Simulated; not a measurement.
**From the elastic tensor of BP at 8 GPa (stress–strain coefficients) to moduli and sound speeds**

All numbers below come from an electronic-structure code, DFT LDA, scalar-relativistic, plane waves, PAW. Cutoff 420 eV, 12×12×8 k-points (Γ-centred), fixed occupations. No spin polarisation.

Symmetry: P6_3mc, No. 186, hexagonal system. The conventional cell has a = 3.114 Å, b = 3.114 Å, c = 5.170 Å, α = 90.00°, β = 90.00°, γ = 120.00°. B (site symmetry 3m) has 4 P at 1.91 to 1.93 Å as nearest neighbours. Around P (site symmetry 3m) lie 4 B at 1.91 to 1.93 Å.

Other phases may be more stable at this pressure. The bands were filled as in an insulator; under compression the gap may have closed between mesh points.

Relaxed-ion constants (GPa, on the Cartesian axes of the calculation):
C11 = 473.0, C12 = 89.2, C13 = 47.7, C22 = 473.0, C23 = 47.7, C33 = 536.3, C44 = 142.6, C55 = 142.6, C66 = 191.9 GPa; the others vanish.

Density 3.196 g/cm³; 4 atoms in 43.41 Å³.

The values that follow are for a polycrystal of randomly turned grains, by Hill's mean where one number stands.

- Bulk modulus, Voigt / Reuss / Hill: 205.7 / 205.7 / 205.7 GPa
- Shear modulus, Voigt / Reuss / Hill: 181.9 / 174.8 / 178.4 GPa
- Young's modulus: 415 GPa
- Poisson ratio: 0.164
- Pugh ratio B/G: 1.15
- Universal anisotropy index: 0.20
- Longitudinal and transverse sound speeds: 11780 and 7470 m/s
- Debye temperature from the mean sound speed: 1105 K

This wurtzite form isn't the usual stable structure of the compound at low pressure.

Cost: 1 run of about 3.6 core-minutes, on Intel Xeon Platinum 8488C (Sapphire Rapids) (shared hosts).